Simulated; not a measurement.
Charge transition levels of the B interstitial in ZnF2, term by term

These are results of DFT PBE, scalar-relativistic, plane waves, PAW, not measurements. Run with 420 eV cutoff, 2×2×2 k-mesh, shifted by half a step, Gaussian smearing of 0.01 eV, collinear spin in charge 0, +2 alone.

Host crystal, relaxed:

```
Zn F
1.0
     4.79987    0.00000    0.00000
     0.00000    4.79987    0.00000
     0.00000    0.00000    3.17548
Zn F
2 4
Direct
  0.50000 0.50000 0.50000
  0.00000 0.00000 0.00000
  0.69562 0.69562 0.00000
  0.80438 0.19562 0.50000
  0.30438 0.30438 0.00000
  0.19562 0.80438 0.50000
```

The B interstitial was set at (0.000, 0.500, 0.250) of the host cell, in a supercell of 48 sites (585 Å³), relaxed at fixed cell in each charge q. In charges +3, +2 some atom moved by up to 0.5 Å, so the relaxed defect can differ in kind from the start: near the site, 4 F at 1.91 Å became 4 F at 1.42 Å (charge +3); 4 F at 1.42 Å (charge +2). The host's Kohn–Sham gap is 3.52 eV and its static dielectric constant 8.6 (mean). For each charge: the supercell's free energy over the neutral one with q electrons exchanged at the valence band top, F(q) − F(0) + qE_v; the image-charge term; and the term that aligns the potential far from the defect with the host's.

```tsv
q	F(q) − F(0) + qE_v (eV)	image charge (eV)	alignment (eV)
+3	-16.453	2.619	0.300
+2	-12.204	1.164	0.397
+1	-4.529	0.291	0.198
0	0.000	0.000	0.000
```

Question: Add the terms and find the levels between neighbouring charges, ε(q/q′) = [A(q′) − A(q)]/(q − q′), with and without the two corrections.

Answer: A(q): -13.534 eV for +3, -10.643 eV for +2, -4.039 eV for +1, 0.000 eV for 0.
```
  level corrected (eV over E_v) uncorrected (eV)
(+3/+2)                     2.89              4.25
(+2/+1)                     6.60              7.68
 (+1/0)                     4.04              4.53
```

As a check, a point charge in a simple cubic cell of this volume has q²αe²/(2εL) = 0.284 q² eV (e² = 14.40 eV Å, α = 2.837, L = 8.36 Å); the shape of the real cell and the anisotropy of ε can change it somewhat. The term grows as q², so it pushes donor levels down and acceptor levels up.

Question: Which of these charges is lowest with the Fermi level at the valence band top, at mid-gap and at the conduction band bottom?

Answer: The line A(q) + qE_F that lies lowest gives the charge: +3 at E_F = 0.00 eV, +3 at E_F = 1.76 eV, +2 at E_F = 3.52 eV. The level (+2/+1) lies above (+1/0), so charge +1 is never the lowest: a negative-U pattern, with a direct (+2/0) level at 5.32 eV, outside this gap. (+2/+1) and (+1/0) fall outside this Kohn–Sham gap, so the change of charge isn't reached within it; the real gap is usually wider and may hold a localised level, while a level that comes from a carrier in the host's bands only marks the band edge and moves with it. In charge +2, 0 the cell has partly filled levels, from a carrier spread over the host's bands, a defect level that the small cell broadens into a band, or a degenerate defect level that the symmetric start can't split, so the levels beside it are doubtful. In charge 0 the extra carrier may sit in the host's bands, sampled away from their edge; a term of -0.52 eV would put the level beside it at that edge (it also undoes corrections that don't apply to a spread carrier) and isn't included above. Charges beyond those computed could lie lower near the band edges.

Question: The neutral defect forms at 7.27 eV with atoms taken from and returned to the elements. What are the formation energies at those three Fermi levels, and what share of sites would hold the defect at 1200 K with E_F at mid-gap, if the host still stood at that temperature?

Answer: E_f = E_f(0) + A(q) + qE_F = -6.27, -0.98, 3.67 eV. With E_f this low the dilute formula fails: the defect would form in large numbers and pin the Fermi level, or these chemical potentials lie outside the host's range of stability. This is the B-rich limit; a poorer supply of B, or a competing compound of it, raises E_f. The small cell and the narrow Kohn–Sham gap leave errors of tenths of an eV or more.

Timing: 8 of the runs behind this (inputs of 2 to 49 atoms) took 0.82 s to 9.2 min of wall time each (median 51 s), on 1 to 8 threads of Arm Neoverse V1 or Arm Neoverse V2 (where recorded). Among them: PBE single point (48 atoms), 8.9 s on 4 threads; PBE relaxation (4 runs, 49 atoms), 92 s to 9.2 min each on 4 threads. Launch command of the longest: `dft run input.yaml --threads 4 --pin off --max-ram 6144MiB --backend cpu --events-out ev --progress --plain --runs-dir out`. This isn't a like-for-like benchmark. Some machines were shared, and the program was a development build.
